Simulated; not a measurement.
# What DFT gives for AlHO$_{2}$

```
Al O H
1.0
     4.70366    0.00000    0.00000
     0.00000    4.21628    0.00000
     0.00000    0.00000    2.82674
Al O H
2 4 2
Cartesian
  0.0000 1.1591 0.0000
  2.3518 3.0572 1.4134
  1.6181 2.1027 0.0000
  3.9699 2.1136 1.4134
  3.0433 4.2129 0.0000
  0.6914 0.0034 1.4134
  2.4299 0.8424 0.0000
  0.0781 3.3739 1.4134
```

The numbers come from plane-wave PAW DFT: r2SCAN, no spin polarisation, 500 eV, 6×6×9 Γ-centred k points, fermi-dirac occupations (width 0.1 eV). Nothing was relaxed.

(1) Is it stable against the elements?

(2) What is the band gap?

(3) What is the character of the valence top and the conduction bottom?

(4) Which atom feels the largest force, and which way?

Origin: a database entry at a rescaled volume.

Answers

(1) -2.47 eV an atom against the elements' usual phases (free molecules for gases, crystals otherwise, with no correction for O₂ or N₂), so it is bound against them; other compounds may still compete. Relaxing would lower it.

(2) The gap is 6.96 eV, direct at the points sampled. A semilocal functional usually gives too small a gap.

(3) Within 0.7 eV of the edges, the states project mainly on O p (98 %) below the gap and on O s (38 %), Al s (35 %) and H s (12 %) above it.

(4) The largest is on O5 (and as large on other atoms): 0.57 eV/Å, components (-0.30, 0.49, 0.00). It makes 4° with the line to a nearest neighbour, H7 at 1.04 Å, pointing towards it.

Run time: the run behind this (8 atoms in its input) needed 2.1 min (wall time) on one thread (processor not recorded). The program was a development build.
